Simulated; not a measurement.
The system is ScRu.

```
Ru Sc
1.0
     3.06938    0.00000    0.00000
     0.00000    3.06938    0.00000
     0.00000    0.00000    3.06938
Ru Sc
1 1
Direct
  0.00000 0.00000 0.00000
  0.50000 0.50000 0.50000
```

The cell isn't the ideal one: volume scaled by 0.88.

* Program: an electronic-structure code
* Task: relaxation of cell and atoms
* Functional: SVWN5
* Potentials or basis: PseudoDojo standard (LDA files)
* Cutoff: 1197 eV
* Density cutoff: 4789 eV
* k mesh: 8 × 8 × 8
* Occupations: methfessel-paxton, width 0.01 eV
* Spin: collinear spin, ferromagnetic start
* Starting moments: [1.0, 0.0] μB

At the start: volume 14.46 Å³/atom.

Question: How do energy, volume and symmetry change on relaxing?

Answer: It ends after 5 steps and the volume is 15.37 Å³/atom (+6.3 %); space group Pm-3m (No. 221, to 0.05 Å); moment 0.04 μB per cell.

The path:
| step | energy change (eV) | largest force (eV/Å) | volume (Å³) |
| --- | --- | --- | --- |
| 1 | 0.0000 | 0.0000 | 28.92 |
| 2 | -0.0432 | 0.0000 | 31.90 |
| 3 | -0.0647 | 0.0000 | 30.86 |
| 4 | -0.0650 | 0.0000 | 30.75 |
| 5 | -0.0652 | 0.0000 | 30.75 |

Final structure:
```xyz
2
Lattice="3.1327 0.0000 0.0000 0.0000 3.1327 0.0000 0.0000 0.0000 3.1327" Properties=species:S:1:pos:R:3 pbc="T T T"
Ru    0.0000    0.0000    0.0000
Sc    1.5664    1.5664    1.5664
```

Caveat: the plane-wave basis is chosen anew once the cell has moved, so the energies of steps on either side of that aren't comparable; the starting moments weren't kept.

Timing: the SVWN5 cell relaxation behind this (2 atoms in its input) took 33 s of wall time on one thread of Intel Xeon Platinum 8488C (Sapphire Rapids). Launch command: `dft run input.yaml --threads 1 --pin off --max-ram 2560MiB --backend cpu --events-out ev --progress --plain --runs-dir out`. The host was shared with other jobs. The program was a development build.
